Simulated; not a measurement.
Set up this calculation, as the native input.

* Task: single point
* Functional: HSE06 form with a typed share of exact exchange
* Potentials or basis: built-in PAW
* Cutoff: 420 eV (not typed: the program's choice for these potentials)
* k mesh: 4 × 5 × 5
* Occupations: fermi-dirac, width 0.05 eV
* Spin: no spin polarisation
* Screening (1/Å): 0.2
* Share of exact exchange: 0.25

Crystal: TiSi.

```
Ti Si
1.0
     3.79895    0.00000    0.00000
     0.00000    1.80670    2.13948
     0.00000   -1.80670    2.13948
Ti Si
1 1
Cartesian
  0.0000 0.0000 0.1919
  1.8995 0.0000 2.3819
```

The cell comes from a database or a generator and needn't be the stable form of this composition.

These files were run (other wordings do the same):

input

```
crystal:
  lattice:
    - [3.798949, 0.0, 0.0]
    - [0.0, 1.806697, 2.139481]
    - [0.0, -1.806697, 2.139481]
  atoms:
    - { symbol: Ti, position: [0.0, 0.044836, 0.044836] }
    - { symbol: Si, position: [0.5, 0.556664, 0.556664] }
hamiltonian:
  xc: { exchange: pbe, correlation: pbe, exx: { coeff: 0.25, omega: 0.2 } }
  pseudopotentials: { kind: paw }
kpoints:
  mp_grid: { grid: [4, 5, 5] }
scf:
  occupations: { method: fermi_dirac, width: 0.05 }
output:
  forces: true
  stress: true
  eigenvalues: true
```

Results of the run:

```yaml
Pressure: -1.7 GPa
Largest_force: 0.022 eV/Å
Band_gap_on_the_k_mesh: none (metal or under the smearing width)
```

Caveat: the k mesh is coarse (spacing up to 0.46 Å⁻¹), so the values aren't converged, least of all with exact exchange; the PAW data sets come from PBE, with cores solved anew for the run's functional, which leaves a small shift of forces and pressure; the thresholds are loose for stress.

It took 32 s on 1 × NVIDIA H100 80GB HBM3 with 2 threads of AMD EPYC 7R13 Processor (Zen 3), with other jobs on the host, peak memory 1.8 GiB.
